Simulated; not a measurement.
# K$_{2}$TiCl$_{6}$: single run

input.yaml:

```yaml
crystal:
  lattice:
    - [0.0, 4.940047, 4.940047]
    - [4.940047, 0.0, 4.940047]
    - [4.940047, 4.940047, 0.0]
  atoms:
    - { symbol: Cl, position: [0.76, 0.24, 0.24] }
    - { symbol: Cl, position: [0.24, 0.76, 0.24] }
    - { symbol: Cl, position: [0.24, 0.76, 0.76] }
    - { symbol: Cl, position: [0.76, 0.24, 0.76] }
    - { symbol: Cl, position: [0.24, 0.24, 0.76] }
    - { symbol: Cl, position: [0.76, 0.76, 0.24] }
    - { symbol: K, position: [0.25, 0.25, 0.25] }
    - { symbol: K, position: [0.75, 0.75, 0.75] }
    - { symbol: Ti, position: [0.0, 0.0, 0.0] }
  symmetry: { detect: false }
kpoints:
  mp_grid: { grid: [3, 3, 3], shift: [0, 0, 0] }
magnetization:
  spin_polarized: false
scf:
  occupations: { method: fermi_dirac }
hamiltonian:
  pseudopotentials: { kind: paw }
  xc: pbe
basis:
  ecutwfc: 420
output:
  forces: true
  stress: true
  eigenvalues: true
```

The command:

```bash
dft run input.yaml --threads 1 --pin off --max-ram 2560MiB --backend cpu --events-out ev --progress --plain --runs-dir out
```

Origin of the cell: a database entry, scaled a little.

The smearing width isn't typed, so it takes its default of 0.1 eV.

Output (shortened):

```
SCF iter   1: F=—  HF=-12068.377765 eV  Δρ=4.01e-4  dr2=1.38e-4
SCF iter   2: F=—  HF=-12068.377385 eV  Δρ=2.16e-4  dr2=4.69e-5
SCF iter   3: F=—  HF=-12068.377344 eV  Δρ=1.23e-4  dr2=7.08e-5
SCF iter   4: F=—  HF=-12068.377342 eV  Δρ=5.99e-5  dr2=1.24e-5
SCF iter   5: F=—  HF=-12068.377342 eV  Δρ=1.24e-5  dr2=6.23e-7
SCF iter   6: F=—  HF=-12068.377343 eV  Δρ=6.99e-6  dr2=2.55e-7
SCF iter   7: F=-12068.377343 eV  HF=-12068.377343 eV  Δρ=1.62e-6  dr2=1.64e-8
SCF 1 converged in 7 iterations: F = -12068.377343 eV  dr2 = 1.64e-8
SCF converged after 7 iterations
Free energy (F): -12068.377343 eV
Harris-Foulkes:  -12068.377343 eV  (|F-HF|=1.13e-8)
Internal energy: -12068.377222 eV  (E = F + TS)
E sigma→0 (E₀):  -12068.377283 eV
Entropy (-TS):   -0.000120 eV (-0.013 meV/atom)
Fermi energy:    3.126108 eV
--- Per-component energies (eV) ---
  E_band       = -621.735352
  E_kinetic    = 1743.820316
  E_local      = -4244.098310  (includes V_loc(G=0)·N_el)
  E_nonlocal   = 199.724801
  E_hartree    = 1534.264312
  E_xc         = -1011.572205
  E_vxc        = -1184.984432  (∫ρ·V_xc dr)
  E_paw        = -6563.727333  (= ΣΔE_a)
  E_vpaw       = -204.722272  (= ΣTr[D̂ρ^β])
  E_aug_tail   = 0.000664  (compensation charges beyond the density's cutoff)
  E_ewald      = -3726.789467
  E_smearing   = -0.000120  (= −TS)
  Σ components = -12068.377343   (vs F -12068.377343, Δ=0.00e0)
--- Forces (eV/Å), atoms counted from 1 ---
  atom   1  Cl    -0.235604     0.000000    -0.000000
  atom   2  Cl     0.000000    -0.235604    -0.000000
  atom   3  Cl     0.235606     0.000001     0.000000
  atom   4  Cl     0.000000     0.235609     0.000000
  atom   5  Cl     0.000000     0.000000    -0.235608
  atom   6  Cl     0.000000     0.000001     0.235609
  atom   7  K     -0.000001    -0.000001    -0.000001
  atom   8  K      0.000001     0.000001     0.000000
  atom   9  Ti    -0.000002    -0.000006    -0.000001
  max |Σ_I F_I| component: 2.19e-6 eV/Å
--- Stress (GPa, compression-positive) ---
        0.065890      -0.000000      -0.000000
       -0.000000       0.065887      -0.000000
       -0.000000      -0.000000       0.065882
  P = ⅓ Tr σ = 0.0659 GPa (0.659 kbar)
```

Time: 10 s on 1 thread of Intel(R) Xeon(R) Platinum 8488C (Sapphire Rapids), with other jobs on the host, peak memory 0.53 GiB, from the program's own first density.
